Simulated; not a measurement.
# InP₃ (R-3m), symmetry broken, then relaxed

Theory: DFT PBEsol, scalar-relativistic, plane waves, PAW. The runs took a 420 eV cutoff, a Γ-centred 6×6×6 mesh and Gaussian smearing (0.15 eV). No spin polarisation. Energies are free energies at this smearing, counted from the undisturbed cell; pressure is positive in compression.

Zero of the scan (relaxed at this level; it needn't be the usual structure):

```
CELL_PARAMETERS angstrom
3.71499 2.14485 3.27938
-3.71499 2.14485 3.27938
0.00000 -4.28970 3.27938
ATOMIC_POSITIONS crystal
In 0.27328 0.27328 0.27328
In 0.72672 0.72672 0.72672
P 0.79471 0.24119 0.79471
P 0.79471 0.79471 0.24119
P 0.24119 0.79471 0.79471
P 0.20529 0.75881 0.20529
P 0.75881 0.20529 0.20529
P 0.20529 0.20529 0.75881
```

The atoms are displaced (Å, in the unstrained cell):

```tsv
atom	ux	uy	uz
In1	0.123	0.067	-0.143
In2	0.030	-0.007	-0.066
P3	-0.035	-0.071	-0.103
P4	-0.025	0.023	0.290
P5	0.009	0.066	-0.120
P6	0.039	0.032	0.111
P7	-0.001	0.106	0.125
P8	-0.140	-0.217	-0.094
```

The cell is strained by (-0.0366, -0.0174, 0.0560, -0.0906, -0.0208, 0.0259) (xx, yy, zz, yz, xz, xy; engineering shear). Cell and atoms are then relaxed.

Does the relaxation return to the undisturbed structure?

Yes (up to a choice of domain or origin): same space group and volume, and an energy 0.0 meV/atom from it. The disturbance itself cost 206.3 meV/atom. The final space group reads R-3m (tolerance 0.05 Å) and the volume changes by -0.03 %.

Final structure:

```yaml
crystal:
  lattice:
    - [3.71421, 2.14264, 3.27799]
    - [-3.71414, 2.14195, 3.27837]
    - [-0.00054, -4.29156, 3.28246]
  atoms:
    - { symbol: In, position: [0.27329, 0.27314, 0.27342] }
    - { symbol: In, position: [0.72670, 0.72685, 0.72656] }
    - { symbol: P, position: [0.79478, 0.24127, 0.79488] }
    - { symbol: P, position: [0.79453, 0.79442, 0.24130] }
    - { symbol: P, position: [0.24114, 0.79490, 0.79488] }
    - { symbol: P, position: [0.20524, 0.75872, 0.20514] }
    - { symbol: P, position: [0.75884, 0.20512, 0.20514] }
    - { symbol: P, position: [0.20548, 0.20559, 0.75870] }
```

The relaxation, step by step (energy from the first step; small jumps at an unchanged geometry come where the plane waves are selected anew for the new cell):

| step | ΔE (meV/atom) | largest force component (eV/Å) | pressure (GPa) |
| --- | --- | --- | --- |
| 1 | 0.0 | 2.702 | 5.07 |
| 2 | -149.8 | 0.992 | -0.12 |
| 3 | -197.7 | 0.541 | 0.70 |
| 4 | -205.9 | 0.026 | -0.12 |
| 5 | -206.0 | 0.003 | 0.02 |
| 6 | -206.3 | 0.003 | 0.04 |

Frames along the relaxation (Å, eV/Å):

```xyz
8
Lattice="3.573 2.007 3.327 -3.585 1.911 3.405 -0.090 -4.364 3.658" Properties=species:S:1:pos:R:3:forces:R:3 pbc="T T T" step=1
In    0.093   -0.048    2.684   -0.463   -0.222    1.218
In   -0.044   -0.327    7.480   -0.204    0.169    0.428
P     1.870   -1.478    6.267   -1.559   -1.330   -0.695
P    -0.059    2.070    6.538    0.626   -1.029   -1.591
P    -2.048   -1.395    6.285   -0.169   -1.159    0.737
P    -1.969    0.993    4.133    1.426    0.446   -0.734
P     1.956    1.118    4.101   -1.723    0.422   -0.213
P    -0.207   -2.717    4.070    2.066    2.702    0.850
8
Lattice="3.662 2.082 3.341 -3.655 2.010 3.380 -0.059 -4.338 3.524" Properties=species:S:1:pos:R:3:forces:R:3 pbc="T T T" step=2
In    0.063   -0.056    2.718   -0.220   -0.240    0.263
In   -0.031   -0.179    7.416   -0.090   -0.011    0.193
P     1.937   -1.358    6.198   -0.277   -0.539    0.402
P    -0.007    2.211    6.418    0.128   -0.364   -0.992
P    -2.062   -1.316    6.216   -0.123   -0.969    0.875
P    -1.959    1.051    4.036    0.198    0.909   -0.508
P     1.974    1.145    4.029   -0.221    0.530   -0.336
P    -0.124   -2.479    3.950    0.605    0.683    0.102
8
Lattice="3.678 2.165 3.290 -3.664 2.150 3.284 -0.005 -4.291 3.272" Properties=species:S:1:pos:R:3:forces:R:3 pbc="T T T" step=3
In    0.044    0.038    2.658   -0.120   -0.123    0.137
In    0.007   -0.001    7.131   -0.052   -0.032    0.159
P     2.010   -1.188    5.965   -0.105   -0.251    0.111
P     0.013    2.410    6.120    0.034   -0.086   -0.541
P    -2.019   -1.173    5.963   -0.063   -0.361    0.300
P    -1.994    1.189    3.879    0.146    0.390   -0.180
P     2.018    1.213    3.896   -0.144    0.224   -0.094
P    -0.042   -2.390    3.773    0.304    0.240    0.109
8
Lattice="3.720 2.145 3.277 -3.718 2.143 3.275 -0.001 -4.298 3.282" Properties=species:S:1:pos:R:3:forces:R:3 pbc="T T T" step=4
In    0.007    0.000    2.690   -0.010   -0.011   -0.009
In   -0.003   -0.007    7.143    0.001    0.004    0.018
P     2.058   -1.194    6.006    0.013   -0.010   -0.025
P     0.000    2.370    5.999    0.009    0.001   -0.024
P    -2.059   -1.199    6.001   -0.011   -0.006   -0.014
P    -2.059    1.182    3.828    0.002    0.013    0.017
P     2.062    1.188    3.834   -0.009    0.002    0.012
P     0.000   -2.380    3.833    0.005    0.006    0.026
8
Lattice="3.714 2.143 3.278 -3.714 2.142 3.278 -0.001 -4.292 3.282" Properties=species:S:1:pos:R:3:forces:R:3 pbc="T T T" step=5
In    0.000   -0.003    2.689   -0.001   -0.001    0.001
In   -0.001   -0.004    7.150    0.000    0.001   -0.001
P     2.055   -1.192    6.005   -0.001    0.001    0.001
P     0.000    2.368    6.001    0.000   -0.002    0.001
P    -2.057   -1.192    6.006    0.003    0.001    0.001
P    -2.056    1.185    3.833    0.000   -0.001   -0.001
P     2.057    1.185    3.833   -0.002    0.000   -0.001
P    -0.001   -2.375    3.838    0.000    0.002   -0.001
8
Lattice="3.714 2.143 3.278 -3.714 2.142 3.278 -0.001 -4.292 3.282" Properties=species:S:1:pos:R:3:forces:R:3 pbc="T T T" step=6
In    0.000   -0.003    2.689   -0.001   -0.001    0.002
In   -0.001   -0.004    7.150    0.000    0.001   -0.002
P     2.055   -1.192    6.005   -0.001    0.002    0.001
P     0.000    2.368    6.001    0.000   -0.002    0.001
P    -2.057   -1.192    6.006    0.003    0.001    0.001
P    -2.056    1.185    3.833    0.000   -0.001   -0.001
P     2.057    1.185    3.833   -0.002   -0.001   -0.001
P    -0.001   -2.375    3.838    0.000    0.001   -0.002
```

Cost: 3 runs of about 3.6 core-minutes in all, on Intel Xeon 6975P-C (Granite Rapids) (shared hosts).